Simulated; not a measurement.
# TiSeS (P3m1): a series of runs

One crystal, TiSeS, is run at these levels: r2SCAN; tasks: single point, equation of state.

Program: an electronic-structure code. These are calculated values, not measurements. Logs are shortened: lines on timing, memory, paths and dates and some standing lists are left out, and cuts for length are marked.

**1. The structure**

Symmetry: P3m1, No. 156, trigonal system. The conventional cell has a = 3.488 Å, b = 3.488 Å, c = 6.182 Å, α = 90.00°, β = 90.00°, γ = 120.00°. Se (site symmetry 3m) is surrounded by 3 Ti at 2.57 Å. Ti (site symmetry 3m) has 3 S at 2.41 Å and 3 Se at 2.57 Å as nearest neighbours. Around S (site symmetry 3m) lie 3 Ti at 2.41 Å.

The cell comes from a database or a generator and needn't be the stable form of this composition.

**2. Single point, r2SCAN, 20.41 Å³/atom (volume scaled by 0.94)**

File input.yaml:

```yaml
crystal:
  lattice:
    - [3.417058857, 0.0, 0.0]
    - [-1.7085294284, 2.9592597763, 0.0]
    - [0.0, 0.0, 6.0556972431]
  atoms:
    - { symbol: Se, position: [0.6666666667, 0.3333333333, 0.24321068] }
    - { symbol: Ti, position: [0.3333333333, 0.6666666667, 0.9859768] }
    - { symbol: S, position: [0.0, 0.0, 0.77081351] }
hamiltonian:
  xc: r2scan
  pseudopotentials: { kind: paw }
kpoints:
  mp_grid: { grid: [9, 9, 5] }
scf:
  occupations: { method: fermi_dirac, width: 0.05 }
output:
  forces: true
  stress: true
  eigenvalues: true
```

Potentials or basis: built-in PAW.

Command:

```console
> dft run input.yaml --threads 2 --pin off --max-ram 5632MiB --backend cpu --events-out ev --progress --plain --runs-dir out
```

What it wrote:

```text
Warning: RAYON_NUM_THREADS=2 ignored (pool sized by the plan → 2); use --threads N
Engine: dft, aarch64-unknown-linux-gnu
Pseudopotentials: kind: paw
Pseudopotential: Se, paw, valence charge 16, recommended cutoff 500 eV (meta_gga), Se.paw
Pseudopotential: Ti, paw, valence charge 12, recommended cutoff 500 eV (meta_gga), Ti.paw
Pseudopotential: S, paw, valence charge 6, recommended cutoff 500 eV (meta_gga), S.paw
Functional definition: r2SCAN
  parameter k0 = 0.174
  parameter k1 = 0.065
  parameter a1 = 4.9479
  exchange = r2scan_x(k0 = k0, k1 = k1, a1 = a1)
  correlation = r2scan_c
Crystal: 3 atoms, lattice volume = 61.235 Å³
Basis set: ecut = 500 eV, 1571 PW (Γ), exchange–correlation on 100×100×180 points (64 copies of the dense FFT grid, shifted against one another)
Bands: 21, of which v1, the nominal top of the filled ones, is band 17 counted from 1 (16 counted from 0)
Symmetry: 6 space group operations
Space group: P3m1 (ITA 156), of the structure as read, at distance tolerance 3.9e-5 Å
k-points: 50 of 405 (time reversal used)
Non-local potential: Se, projectors of the file, l = 0: 2, l = 1: 2, l = 2: 3, l = 3: 1
Non-local potential: Ti, projectors of the file, l = 0: 3, l = 1: 2, l = 2: 3, l = 3: 1
Non-local potential: S, projectors of the file, l = 0: 2, l = 1: 2, l = 2: 2
PAW form: soft (Blöchl's): semilocal exchange-correlation on the pseudo side does not see the compensation charge
PAW frozen core: Se, regenerated for the run's functional (the file was generated under x = pbe(κ = 0.804, μ = 0.2195149727645171), c = pbe(β = 0.06672455060314922))
PAW frozen core: Ti, regenerated for the run's functional (the file was generated under x = pbe(κ = 0.804, μ = 0.2195149727645171), c = pbe(β = 0.06672455060314922))
PAW frozen core: S, regenerated for the run's functional (the file was generated under x = pbe(κ = 0.804, μ = 0.2195149727645171), c = pbe(β = 0.06672455060314922))
PAW one-centre angular grid: Se, 590 points (default); XC on 160 Gauss nodes
PAW one-centre angular grid: Ti, 590 points (default); XC on 160 Gauss nodes
PAW one-centre angular grid: S, 302 points (default); XC on 160 Gauss nodes
Initial density: superposition of atomic densities (neutral atoms: chi_scale 0, normalization atom), corrected by the library's trained network
Initial wavefunctions: pseudopotential atomic-orbital guess
Functional: x = r2scan, c = r2scan; τ floored in thin density (d = 2e-4 eV/Å³)
SCF iter   1: F=—  HF=-8892.480952 eV  |F-HF|=—  |Δ(HF+E_count)|=         —  Δρ=2.27e-2  dr2=6.21e-1  dr2_τ=3.97e-2  ethr=1.77e-3  ⟨swp⟩=5.2  Hψ=4887  notcnv=0
preconditioner: auto → LDOS  [metal: Δε(μ)=0.052 eV  Ē_g=7.915 eV  σ=0.050 eV  W_gap=0.24  n_scr=22 (ndim 8)  ℏωp=19.0 eV  f_vac=0.045  D(μ)=0.39/eV (n_scr^D=2)  β→1.0]
SCF iter   2: F=—  HF=-8893.018808 eV  |F-HF|=—  |Δ(HF+E_count)|=   5.38e-1  Δρ=6.53e-2  dr2=5.32e0  dr2_τ=1.71e-1  ethr=1.77e-3  ⟨swp⟩=3.0  Hψ=2368  notcnv=0  recentre
SCF iter   3: F=—  HF=-8892.469551 eV  |F-HF|=—  |Δ(HF+E_count)|=   5.49e-1  Δρ=6.86e-3  dr2=5.70e-2  dr2_τ=4.72e-4  ethr=1.77e-3  ⟨swp⟩=3.3  Hψ=1957  notcnv=0
SCF iter   4: F=—  HF=-8892.462581 eV  |F-HF|=—  |Δ(HF+E_count)|=   6.97e-3  Δρ=6.03e-4  dr2=1.96e-4  dr2_τ=1.48e-5  ethr=1.68e-4  ⟨swp⟩=2.0  Hψ=1609  notcnv=0
SCF iter   5: F=—  HF=-8892.462624 eV  |F-HF|=—  |Δ(HF+E_count)|=   4.36e-5  Δρ=3.70e-4  dr2=1.49e-4  dr2_τ=4.28e-6  ethr=5.76e-7  ⟨swp⟩=2.4  Hψ=1903  notcnv=0
SCF iter   6: F=—  HF=-8892.462607 eV  |F-HF|=—  |Δ(HF+E_count)|=   1.71e-5  Δρ=1.39e-4  dr2=2.51e-5  dr2_τ=1.46e-7  ethr=4.38e-7  ⟨swp⟩=1.5  Hψ=1083  notcnv=0
SCF iter   7: F=—  HF=-8892.462605 eV  |F-HF|=—  |Δ(HF+E_count)|=   2.22e-6  Δρ=3.64e-5  dr2=1.20e-6  dr2_τ=1.89e-8  ethr=7.38e-8  ⟨swp⟩=2.0  Hψ=1177  notcnv=0
SCF iter   8: F=-8892.462605 eV  HF=-8892.462605 eV  |F-HF|=3.52e-8  |Δ(HF+E_count)|=   1.35e-7  Δρ=5.42e-6  dr2=4.07e-8  dr2_τ=7.39e-10  ethr=2.94e-10  ⟨swp⟩=3.2  Hψ=4021  notcnv=0
SCF 1 converged in 8 iterations: F = -8892.462605 eV  dr2 = 4.07e-8
SCF converged after 8 iterations
Free energy (F): -8892.462605 eV
Harris-Foulkes:  -8892.462605 eV  (|F-HF|=3.52e-8)
Internal energy: -8892.457919 eV  (E = F + TS)
E sigma→0 (E₀):  -8892.460262 eV
Entropy (-TS):   -0.004685 eV (-1.562 meV/atom)
Fermi energy:    8.819343 eV
--- Per-component energies (eV) ---
  E_band       = -607.389191
  E_kinetic    = 501.423480
  E_local      = -4194.626064  (includes V_loc(G=0)·N_el)
  E_nonlocal   = -561.846396
  E_hartree    = 1970.648732
  E_xc         = -285.476996
  E_vxc        = -336.341545  (∫ρ·V_xc dr)
  E_paw        = -3589.976884  (= ΣΔE_a)
  E_vpaw       = 23.951781  (= ΣTr[D̂ρ^β])
  E_aug_tail   = -0.000117  (compensation charges beyond the density's cutoff)
  E_vtau       = 18.756340  (kinetic-family band-sum trace: ∫τ·v_τ [+ j·A + Jᵃ·Aᵃ] dr)
  E_ewald      = -2730.475682
  E_core_change = -2.127994  (= ΣΔE_core)
  E_smearing   = -0.004685  (= −TS)
  E_closure    = 0.000000  (closes the sum)
  Σ components = -8892.462605   (vs F -8892.462605, Δ=0.00e0)
--- Forces (eV/Å), atoms counted from 1 ---
  atom   1  Se    -0.00000000    -0.00000000     0.78860999
  atom   2  Ti    -0.00000000     0.00000000    -0.03577994
  atom   3  S     -0.00000000     0.00000000    -0.75284578
  max |Σ_I F_I| component: 1.57e-5 eV/Å
--- Stress (GPa, compression-positive) ---
        6.191904      -0.000000      -0.000000
       -0.000000       6.191904      -0.000000
       -0.000000      -0.000000       6.124567
  P = ⅓ Tr σ = 6.1695 GPa (61.695 kbar)
--- Band table (eV; the first three rows and the last of 50) ---
  k-point 0: bands = ["-51.3317", "-39.3604", "-39.3604", "-39.3327", "-39.3327", "-39.3188", "-26.5193", "-26.4825", "-26.4825", "-6.1011", "-4.5077", "3.0335", "5.5073", "5.5073", "8.1246", "9.0093", "9.0093", "9.2207", "9.2207", "9.8189", "12.5847"]
  k-point 1: bands = ["-51.3317", "-39.3604", "-39.3604", "-39.3327", "-39.3327", "-39.3188", "-26.5193", "-26.4825", "-26.4825", "-6.0371", "-4.6211", "3.3431", "5.5142", "5.5142", "7.4438", "8.9729", "8.9729", "9.2184", "9.2184", "10.0828", "12.6498"]
  k-point 2: bands = ["-51.3317", "-39.3604", "-39.3604", "-39.3327", "-39.3327", "-39.3188", "-26.5194", "-26.4825", "-26.4825", "-5.9097", "-4.8252", "4.0340", "5.5254", "5.5254", "6.3623", "8.9163", "8.9163", "9.2136", "9.2136", "10.3125", "12.7558"]
  k-point 49: bands = ["-51.3178", "-39.3585", "-39.3583", "-39.3336", "-39.3329", "-39.3170", "-26.5812", "-26.5760", "-26.4841", "-4.2471", "-3.9567", "3.8258", "4.0624", "4.2889", "5.4729", "6.1161", "6.1647", "9.9849", "10.2712", "10.3905", "12.0832"]
```

Run time: 8.8 s. Hardware: 2 threads of Arm Neoverse V1, shared host; peak memory 0.52 GiB.

Results:

| Property | Result |
| --- | --- |
| Free energy | -8892.4626 eV |
| Pressure | 6.2 GPa |
| Largest force | 0.789 eV/Å |
| Band gap on the k mesh | none (metal or under the smearing width) |

Caveat: the PAW data sets come from PBE, with cores solved anew for the run's functional, which leaves a small shift of forces and pressure.

**3. Single point, r2SCAN, 20.85 Å³/atom (volume scaled by 0.96)**

Edit input.yaml of step 2 so:

```diff
@@ -2,5 +2,5 @@
   lattice:
-    - [3.417058857, 0.0, 0.0]
-    - [-1.7085294284, 2.9592597763, 0.0]
-    - [0.0, 0.0, 6.0556972431]
+    - [3.4411234446, 0.0, 0.0]
+    - [-1.7205617223, 2.9801003205, 0.0]
+    - [0.0, 0.0, 6.0983444034]
   atoms:
```

Potentials or basis: built-in PAW.

Command:

```console
> dft run input.yaml --threads 2 --pin off --max-ram 5632MiB --backend cpu --events-out ev --progress --plain --runs-dir out
```

It took 8.9 s on 2 threads of Arm Neoverse V1, shared host; peak memory 0.54 GiB.

It converged, with:

```
Free energy            : -8892.5034 eV
Pressure               : 3.9 GPa
Largest force          : 0.516 eV/Å
Band gap on the k mesh : none (metal or under the smearing width)
```

Caveat: the PAW data sets come from PBE, with cores solved anew for the run's functional, which leaves a small shift of forces and pressure.

**4. Single point, r2SCAN, 21.28 Å³/atom (volume scaled by 0.98)**

Edit input.yaml of step 3 so:

```diff
@@ -2,5 +2,5 @@
   lattice:
-    - [3.4411234446, 0.0, 0.0]
-    - [-1.7205617223, 2.9801003205, 0.0]
-    - [0.0, 0.0, 6.0983444034]
+    - [3.4648560804, 0.0, 0.0]
+    - [-1.7324280401, 3.000653386, 0.0]
+    - [0.0, 0.0, 6.1404032801]
   atoms:
```

Command:

```console
> dft run input.yaml --threads 2 --pin off --max-ram 5632MiB --backend cpu --events-out ev --progress --plain --runs-dir out
```

It took 8.7 s on 2 threads of Arm Neoverse V1, shared host; peak memory 0.54 GiB.

The run converged. Its results:

- Free energy: -8892.5266 eV
- Pressure: 1.8 GPa
- Largest force: 0.261 eV/Å
- Band gap on the k mesh: none (metal or under the smearing width)

Caveat: the PAW data sets come from PBE, with cores solved anew for the run's functional, which leaves a small shift of forces and pressure.

**5. Single point, r2SCAN, 21.71 Å³/atom**

Edit input.yaml of step 4 so:

```diff
@@ -2,5 +2,5 @@
   lattice:
-    - [3.4648560804, 0.0, 0.0]
-    - [-1.7324280401, 3.000653386, 0.0]
-    - [0.0, 0.0, 6.1404032801]
+    - [3.4882679803, 0.0, 0.0]
+    - [-1.7441339901, 3.0209286861, 0.0]
+    - [0.0, 0.0, 6.18189375]
   atoms:
@@ -20 +20,5 @@
   eigenvalues: true
+  write_density: true
+  write_potential: true
+  elf: true
+  volumetric_format: npy
```

Command:

```console
> dft run input.yaml --threads 2 --pin off --max-ram 5632MiB --backend cpu --events-out ev --progress --plain --runs-dir out
```

It took 12 s on 2 threads of Arm Neoverse V1, shared host; peak memory 0.56 GiB.

Results (log left out):

```yaml
Free_energy: -8892.5340 eV
Pressure: 0.0 GPa
Largest_force: 0.023 eV/Å
Band_gap_on_the_k_mesh: none (metal or under the smearing width)
```

Caveat: the PAW data sets come from PBE, with cores solved anew for the run's functional, which leaves a small shift of forces and pressure.

**6. Single point, r2SCAN, 22.15 Å³/atom (volume scaled by 1.02)**

Edit input.yaml of step 5 so:

```diff
@@ -2,5 +2,5 @@
   lattice:
-    - [3.4882679803, 0.0, 0.0]
-    - [-1.7441339901, 3.0209286861, 0.0]
-    - [0.0, 0.0, 6.18189375]
+    - [3.511369766, 0.0, 0.0]
+    - [-1.755684883, 3.0409354194, 0.0]
+    - [0.0, 0.0, 6.2228346368]
   atoms:
@@ -20,5 +20 @@
   eigenvalues: true
-  write_density: true
-  write_potential: true
-  elf: true
-  volumetric_format: npy
```

Potentials or basis: built-in PAW.

Command:

```console
> dft run input.yaml --threads 2 --pin off --max-ram 5632MiB --backend cpu --events-out ev --progress --plain --runs-dir out
```

It took 10 s on 2 threads of Arm Neoverse V1, shared host; peak memory 0.5 GiB.

It converged, with:

```yaml
Free_energy: -8892.5270 eV
Pressure: -1.7 GPa
Largest_force: 0.216 eV/Å
Band_gap_on_the_k_mesh: none (metal or under the smearing width)
```

Caveat: the PAW data sets come from PBE, with cores solved anew for the run's functional, which leaves a small shift of forces and pressure.

**7. Single point, r2SCAN, 22.58 Å³/atom (volume scaled by 1.04)**

Edit input.yaml of step 6 so:

```diff
@@ -2,5 +2,5 @@
   lattice:
-    - [3.511369766, 0.0, 0.0]
-    - [-1.755684883, 3.0409354194, 0.0]
-    - [0.0, 0.0, 6.2228346368]
+    - [3.5341715073, 0.0, 0.0]
+    - [-1.7670857536, 3.0606823066, 0.0]
+    - [0.0, 0.0, 6.2632437862]
   atoms:
```

Command:

```console
> dft run input.yaml --threads 2 --pin off --max-ram 5632MiB --backend cpu --events-out ev --progress --plain --runs-dir out
```

Run time: 8.8 s. Hardware: 2 threads of Arm Neoverse V1, shared host; peak memory 0.5 GiB.

The run converged. Its results:

```yaml
Free_energy: -8892.5071 eV
Pressure: -3.2 GPa
Largest_force: 0.418 eV/Å
Band_gap_on_the_k_mesh: none (metal or under the smearing width)
```

Caveat: the PAW data sets come from PBE, with cores solved anew for the run's functional, which leaves a small shift of forces and pressure.

**8. Single point, r2SCAN, 23.02 Å³/atom (volume scaled by 1.06)**

Edit input.yaml of step 7 so:

```diff
@@ -2,5 +2,5 @@
   lattice:
-    - [3.5341715073, 0.0, 0.0]
-    - [-1.7670857536, 3.0606823066, 0.0]
-    - [0.0, 0.0, 6.2632437862]
+    - [3.5566827608, 0.0, 0.0]
+    - [-1.7783413803, 3.080177624, 0.0]
+    - [0.0, 0.0, 6.3031381344]
   atoms:
@@ -20 +20,5 @@
   eigenvalues: true
+  write_density: true
+  write_potential: true
+  elf: true
+  volumetric_format: npy
```

Command:

```console
> dft run input.yaml --threads 2 --pin off --max-ram 5632MiB --backend cpu --events-out ev --progress --plain --runs-dir out
```

Run time: 12 s. Hardware: 2 threads of Arm Neoverse V1, shared host; peak memory 0.51 GiB.

The run converged. Its results:

- Free energy: -8892.4754 eV
- Pressure: -4.6 GPa
- Largest force: 0.607 eV/Å
- Band gap on the k mesh: none (metal or under the smearing width)

Caveat: the PAW data sets come from PBE, with cores solved anew for the run's functional, which leaves a small shift of forces and pressure.

**9. Equation of state, r2SCAN**

Potentials or basis: built-in PAW.

This step only gathers the single runs of the series.

Results:

```
Equilibrium volume                        : 21.71 Å³/atom
Bulk modulus at fixed shape and positions : 88 GPa
Pressure derivative of the bulk modulus   : 4.0
```

Energy against volume, from the lowest point:
```csv
volume (Å³/atom),energy (meV/atom)
20.412,23.79
20.846,10.20
21.280,2.46
21.715,0.00
22.149,2.32
22.583,8.97
23.017,19.53
```

Caveat: the cell was scaled at fixed shape and fractional positions, which overstates the stiffness of a crystal with free parameters, most of all of layers and chains; the PAW data sets were made with another functional, which shifts forces and pressure a little.
